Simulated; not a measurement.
## Axial (c/a) deformation path in Na2PdC2

Method: DFT LDA, scalar-relativistic, plane waves, PAW. Cutoff 420 eV, Γ-centred 9×9×6 k-points, Gaussian smearing of 0.05 eV. No spin polarisation. Energies are free energies at this smearing, counted from the undisturbed cell; pressure is positive in compression.

The starting cell (as given, not relaxed at this level; it stands at -4.5 GPa, and it needn't be the usual structure):

```yaml
crystal:
  lattice:
    - [4.51210, 0.00000, 0.00000]
    - [-2.25605, 3.90759, 0.00000]
    - [0.00000, 0.00000, 5.28300]
  atoms:
    - { symbol: Na, position: [0.33333, 0.66667, 0.72010] }
    - { symbol: Na, position: [0.66667, 0.33333, 0.27990] }
    - { symbol: Pd, position: [0.00000, 0.00000, 0.00000] }
    - { symbol: C, position: [0.00000, 0.00000, 0.62008] }
    - { symbol: C, position: [0.00000, 0.00000, 0.37992] }
```

At fixed volume and fractional coordinates, lengths along (0.000, 0.000, 1.000) are scaled against those across it; ρ is that ratio over its starting value.

| ρ | ΔE (meV/atom) | pressure (GPa) | gap on the mesh (eV) |
| --- | --- | --- | --- |
| 0.800 | 660.2 | 26.0 | 0.38 |
| 0.850 | 302.6 | 15.2 | 0.56 |
| 0.920 | 53.3 | 4.1 | 0.75 |
| 0.960 | 2.9 | -0.7 | 0.84 |
| 1.000 | 0.0 | -4.5 | 0.91 |
| 1.050 | 45.6 | -8.2 | 0.97 |
| 1.100 | 130.1 | -10.9 | 0.89 |
| 1.200 | 368.5 | -14.0 | 0.75 |
| 1.300 | 649.2 | -15.1 | 0.61 |

Cost: 9 of the runs behind this (LDA single point; inputs of 5 atoms) took 3.9 to 5.9 s of wall time each (median 4.9 s), on one thread (processor not recorded). The program was a development build.
